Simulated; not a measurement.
# TiS2: the cost of one run

Program: an electronic-structure code. Level of theory: DFT r²SCAN, with the methods named in each step. These are calculated values, not measurements.

3 further runs of the same task are left out: 3 that didn't finish.

## Step 1: The starting structure

It takes space group P-3m1 (No. 164, trigonal). The conventional cell has a = 3.412 Å, b = 3.412 Å, c = 5.695 Å, α = 90.00°, β = 90.00°, γ = 120.00°. Ti (site symmetry -3m) is surrounded by 6 S at 2.43 Å. S (site symmetry 3m) has 3 Ti at 2.43 Å as nearest neighbours.

Structure file:

```xyz
3
Lattice="3.4120 0.0000 0.0000 -1.7060 2.9549 0.0000 0.0000 0.0000 5.6950" Properties=species:S:1:pos:R:3 pbc="T T T"
Ti    0.0000    0.0000    0.0000
S     0.0000    1.9699    1.4238
S     1.7060    0.9850    4.2713
```

Atoms are numbered in the order of the input: Ti1, S2, S3.

## Step 2: The bond as given, LAPW

File input.yaml:

```yaml
crystal:
  lattice:
    - [3.412, 0.0, 0.0]
    - [-1.706, 2.9548786777, 0.0]
    - [0.0, 0.0, 5.695]
  atoms:
    - { symbol: Ti, position: [0.0, 0.0, 0.0] }
    - { symbol: S, position: [0.3333333333, 0.6666666667, 0.25] }
    - { symbol: S, position: [0.6666666667, 0.3333333333, 0.75] }
kpoints:
  mp_grid: { grid: [10, 10, 6] }
scf:
  occupations: { method: fermi_dirac, width: 0.05 }
hamiltonian:
  xc: r2scan
  pseudopotentials: { kind: all_electron, lapw: { basis_error: 0.001 } }
output:
  forces: true
  stress: true
  eigenvalues: true
  populations: true
```

Started as:

```bash
> dft run input.yaml --threads 1 --pin off --max-ram 3072MiB --backend cpu --events-out ev --progress --plain --runs-dir out
```

**Question.** How long does this run take on 1 thread of Arm Neoverse V2, shared host, and how much memory does it need?

About 23 s, with a peak of 0.51 GiB.
